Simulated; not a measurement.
## Which way does BeS + CdTe ⇌ BeTe + CdS run?

Plane-wave DFT with scalar-relativistic PAW potentials, cutoff 420 eV, Γ-centred meshes chosen by cell and gap, Gaussian smearing with energies taken to zero width. Every cell was relaxed (cell and atoms) in a run of its own, within the symmetry of its start. Functional: PBE.

Total energies hold large constants for each element; a whole number of eV per atom of each element is taken off below, which cancels in a balanced reaction.

| compound | lowest structure computed | structures tried | V (Å³/atom) | gap on mesh (eV) | E (eV per formula unit, common shift removed) |
| --- | --- | --- | --- | --- | --- |
| BeS | F-43m | 6 | 14.49 | 3.15 | -1.9655 |
| CdTe | F-43m | 8 | 36.25 | 0.58 | -1.3394 |
| BeTe | F-43m | 3 | 22.70 | 2.03 | -0.4448 |
| CdS | P6_3mc | 8 | 26.05 | 1.11 | -1.8301 |

Q: Work out the reaction energy at 0 K.

A: ΔE = E(BeTe) + E(CdS) − E(BeS) − E(CdTe) = 1.030 eV, or 99 kJ per mole of reaction (258 meV/atom). The left side is lower: Be takes S and Cd takes Te. All four are computed as solids; where they are solids at ordinary conditions entropy changes little. A lower structure that wasn't tried would shift the value, and mixed crystals may lie lower than either side.

Spin-orbit coupling is left out, which matters for the bands of heavy elements.

Timing: 4 timed runs behind this (PBE cell relaxation; inputs of 2 to 4 atoms) needed 1.2 to 6.1 s of wall time each, on 4 threads of various Arm Neoverse and Intel Xeon processors. Launch command of the longest: `dft run input.yaml --threads 4 --pin off --max-ram 8192MiB --backend cpu --events-out ev --progress --plain --runs-dir out`. The hosts were shared, and the program was a development build.
